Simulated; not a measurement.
A plane-wave DFT run (scalar-relativistic PAW potentials unless the input names others): input and command.

```yaml
crystal:
  lattice:
    - [-3.7240006046, 0.0, 0.0]
    - [-1.8620003023, -3.2250791273, 0.0]
    - [-0.9311863512, -0.5376206905, 10.124]
  atoms:
    - { symbol: Pt, position: [-0.125025, -0.125025, 0.75] }
    - { symbol: Pt, position: [-0.041675, -0.041675, 0.25] }
    - { symbol: Se, position: [0.1874708333, 0.1874708333, 0.875] }
    - { symbol: Se, position: [0.2708208333, 0.2708208333, 0.375] }
    - { symbol: Se, position: [0.6458291667, 0.6458291667, 0.125] }
    - { symbol: Se, position: [0.5624791667, 0.5624791667, 0.625] }
basis:
  ecutwfc: 420
kpoints:
  mp_grid: { grid: [14, 14, 5] }
hamiltonian:
  xc: pbe
  dispersion: d3bj
scf:
  occupations: { method: gaussian, width: 0.15 }
  convergence: { dr2_threshold: 1.0e-16 }
  max_iter: 100
output:
  forces: true
  eigenvalues: true
  stress: true
```

```bash
dft run input.yaml --threads 2 --pin off --max-ram 5120MiB --backend cpu --events-out ev --progress --plain --runs-dir out
```

Abridged log:
```
Pseudopotentials: kind: paw
Pseudopotential: Pt, paw, valence charge 18, recommended cutoff 420 eV (normal)
Pseudopotential: Se, paw, valence charge 16, recommended cutoff 420 eV (normal)
Functional definition: PBE
Crystal: 6 atoms, lattice volume = 121.591 Å³
Basis set: ecut = 420 eV, 2377 PW (Γ), exchange–correlation on 50×50×144 points (8 copies of the dense FFT grid, shifted against one another)
Bands: 60, of which v1, the nominal top of the filled ones, is band 50 counted from 1 (49 counted from 0)
Symmetry: 4 space group operations
Space group: C2/m (ITA 12), of the structure as read, at distance tolerance 5.0e-5 Å
k-points: 267 of 980
Initial density: superposition of atomic densities (neutral atoms: chi_scale 0, normalization atom), corrected by the library's trained network
Initial wavefunctions: pseudopotential atomic-orbital guess
Functional: x = pbe(κ = 0.804, μ = 0.21951497), c = pbe(β = 0.06672455)
SCF iter   1: F=—  HF=-46927.243463 eV  |F-HF|=—  |Δ(HF+E_count)|=         —  Δρ=2.69e-3  dr2=1.22e-2  ethr=1.77e-3  ⟨swp⟩=5.4  Hψ=54276  notcnv=0  defer=45
SCF iter   2: F=—  HF=-46927.246755 eV  |F-HF|=—  |Δ(HF+E_count)|=   3.29e-3  Δρ=1.65e-3  dr2=1.70e-2  ethr=1.22e-5  ⟨swp⟩=2.0  Hψ=24291  notcnv=0  defer=79
SCF iter   3: F=—  HF=-46927.244872 eV  |F-HF|=—  |Δ(HF+E_count)|=   1.88e-3  Δρ=4.24e-4  dr2=1.59e-3  ethr=1.22e-5  ⟨swp⟩=2.0  Hψ=19657  notcnv=0  defer=79
SCF iter   4: F=—  HF=-46927.244721 eV  |F-HF|=—  |Δ(HF+E_count)|=   1.51e-4  Δρ=1.52e-4  dr2=4.36e-5  ethr=1.59e-6  ⟨swp⟩=2.0  Hψ=17709  notcnv=0  defer=79
SCF iter   5: F=—  HF=-46927.244683 eV  |F-HF|=—  |Δ(HF+E_count)|=   3.75e-5  Δρ=2.16e-5  dr2=7.59e-7  ethr=4.36e-8  ⟨swp⟩=2.0  Hψ=20491  notcnv=0  defer=79
SCF iter   6: F=—  HF=-46927.244684 eV  |F-HF|=—  |Δ(HF+E_count)|=   2.67e-7  Δρ=7.96e-6  dr2=1.20e-7  ethr=7.59e-10  ⟨swp⟩=2.0  Hψ=20951  notcnv=0  defer=79
SCF iter   7: F=—  HF=-46927.244684 eV  |F-HF|=—  |Δ(HF+E_count)|=   2.44e-8  Δρ=2.35e-6  dr2=9.02e-9  ethr=1.20e-10  ⟨swp⟩=2.0  Hψ=20907  notcnv=0  defer=79
SCF iter   8: F=—  HF=-46927.244684 eV  |F-HF|=—  |Δ(HF+E_count)|=   6.66e-9  Δρ=7.83e-7  dr2=1.25e-9  ethr=9.02e-12  ⟨swp⟩=2.0  Hψ=20935  notcnv=0  defer=79
SCF iter   9: F=—  HF=-46927.244684 eV  |F-HF|=—  |Δ(HF+E_count)|=  1.67e-10  Δρ=2.16e-7  dr2=4.39e-11  ethr=1.25e-12  ⟨swp⟩=2.0  Hψ=19927  notcnv=0  defer=79
SCF iter  10: F=—  HF=-46927.244684 eV  |F-HF|=—  |Δ(HF+E_count)|=  5.09e-11  Δρ=5.32e-8  dr2=2.26e-12  ethr=4.39e-14 (applied; sched 1.00e-12)  ⟨swp⟩=2.0  Hψ=20929  notcnv=0  defer=1022
SCF iter  11: F=—  HF=-46927.244684 eV  |F-HF|=—  |Δ(HF+E_count)|=    0.00e0  Δρ=1.35e-8  dr2=1.63e-13  ethr=2.26e-15 (applied; sched 1.00e-12)  ⟨swp⟩=2.0  Hψ=21024  notcnv=0  defer=1022
SCF iter  12: F=—  HF=-46927.244684 eV  |F-HF|=—  |Δ(HF+E_count)|=    0.00e0  Δρ=4.00e-9  dr2=5.31e-14  ethr=1.63e-16 (applied; sched 1.00e-12)  ⟨swp⟩=2.0  Hψ=27740  notcnv=0  defer=1022
SCF iter  13: F=—  HF=-46927.244684 eV  |F-HF|=—  |Δ(HF+E_count)|=    0.00e0  Δρ=1.23e-9  dr2=1.21e-15  ethr=5.31e-17 (applied; sched 1.00e-12)  ⟨swp⟩=2.0  Hψ=20762  notcnv=0  defer=1022
SCF iter  14: F=-46927.244684 eV  HF=-46927.244684 eV  |F-HF|=0.00e0  |Δ(HF+E_count)|=    0.00e0  Δρ=2.67e-10  dr2=8.09e-17  ethr=1.00e-12  ⟨swp⟩=6.0  Hψ=50587  notcnv=0
SCF 1 converged in 14 iterations: F = -46927.244684 eV  dr2 = 8.09e-17
SCF converged after 14 iterations
Free energy (F): -46927.244684 eV
Harris-Foulkes:  -46927.244684 eV  (|F-HF|=0.00e0)
Internal energy: -46927.231067 eV  (E = F + TS)
E sigma→0 (E₀):  -46927.237875 eV
Entropy (-TS):   -0.013617 eV (-2.269 meV/atom)
Fermi energy:    13.322197 eV
  E_disp       = -2.859693  (pairwise vdW)
--- Forces (eV/Å), atoms counted from 1 ---
  atom   1  Pt     0.04893288     0.02825141    -0.15937346
  atom   2  Pt    -0.04893288    -0.02825141     0.15937346
  atom   3  Se    -0.14389893    -0.08308009     0.37814671
  atom   4  Se     0.01213312     0.00700506     0.59903338
  atom   5  Se     0.14389893     0.08308009    -0.37814671
  atom   6  Se    -0.01213312    -0.00700506    -0.59903338
--- Stress (GPa, compression-positive) ---
        4.005510      -0.429419       0.436057
       -0.429419       4.501360       0.251758
        0.436057       0.251758       3.794019
  P = ⅓ Tr σ = 4.1003 GPa (41.003 kbar)
```

One setting here is needlessly strict: a threshold far tighter than needed (scf.convergence.dr2_threshold: not typed → 1e-16). It leaves the result as it was and can only cost iterations: the run converged in 14 SCF iterations (reference: 7) with an energy at zero smearing within 0.01 meV/atom of the reference's, pressure 4.10 GPa, largest force 0.599 eV/Å, no gap on the mesh. A reference run from the same start on usual settings converged with pressure 4.10 GPa, largest force 0.599 eV/Å, no gap on the mesh.

The run took 46 s on 2 threads of Intel(R) Xeon(R) Platinum 8488C (Sapphire Rapids) (shared host), peak memory 1.4 GiB.